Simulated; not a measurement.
Runs of the program on LaSi3Rh. Symmetry: I4mm, No. 107, tetragonal system. The conventional cell has a = 4.270 Å, b = 4.270 Å, c = 9.869 Å, α = 90.00°, β = 90.00°, γ = 90.00°. La (site symmetry 4mm) is surrounded by 12 Si at 3.14 to 3.36 Å and 5 Rh at 3.38 to 3.40 Å. Around Rh (site symmetry 4mm) lie 5 Si at 2.38 to 2.39 Å. Around Si (site symmetry 2mm) lie 2 Rh at 2.38 Å and 2 Si at 2.60 Å. Si (site symmetry 4mm) has 1 Rh at 2.39 Å and 4 Si at 2.60 Å as nearest neighbours. The cell is a database's computed one.

```csv
level,U,hubbard projectors,double counting,gap on the mesh (eV),pressure (GPa),largest force (eV/Å)
PBEsol+U,"La f U = 1 eV, Rh d U = 1 eV",ortho-atomic (the default),fll (the default),none,-2.6,0.09
PBEsol+U,"La f U = 3 eV, Rh d U = 3 eV",ortho-atomic (the default),fll (the default),none,-2.4,0.12
PBEsol+U,"La f U = 2 eV, Rh d U = 2 eV",ortho-atomic (the default),fll (the default),none,-2.5,0.10
PBEsol+U,"La f U = 6 eV, Rh d U = 6 eV",ortho-atomic (the default),fll (the default),none,(a),(b)
PBEsol,-,-,-,none,(d),0.11
PBEsol+U,"La f U = 5 eV, Rh d U = 5 eV",ortho-atomic (the default),fll (the default),none,-2.1,0.18
PBEsol+U,"La f U = 4 eV, Rh d U = 4 eV",ortho-atomic (the default),fll (the default),none,-2.2,(c)
PBEsol+U,"La f U = 8 eV, Rh d U = 8 eV",ortho-atomic (the default),fll (the default),none,-1.6,0.25
```

Alike in all rows: task projected density of states; potentials or basis built-in PAW; no spin polarisation; cell as given; k mesh 9 × 9 × 9; cutoff (eV) 420; smearing fermi-dirac 0.05 eV.

Task: Estimate the missing entries.

Result: (a) -1.9; (b) 0.21; (c) 0.15; (d) -2.8.

Caveats: the PAW data sets come from PBE, with cores solved anew for the run's functional, which leaves a small shift of forces and pressure; the density of states is complete only up to the lowest level of the last band computed; the magnetic or orbital state may not be the lowest (some runs); U without spin polarisation on a metal has little footing (some runs); the U is typed as a test and isn't derived for this compound (some runs).

A k mesh can miss the band edges, and the runs leave out spin-orbit coupling on La, Rh.

A gap of «none» marks a metal or a gap under the smearing width.

Run times: 8 timed runs behind this (inputs of 5 atoms) took 54 to 77 s of wall time each (median 65 s), on one thread of Intel Xeon at 2.3 GHz. Launch command: `dft run input.yaml --threads 1 --pin off --max-ram 3584MiB --backend cpu --events-out ev --progress --plain --runs-dir out`. The hosts were shared, so the times are rough. The program was a development build.
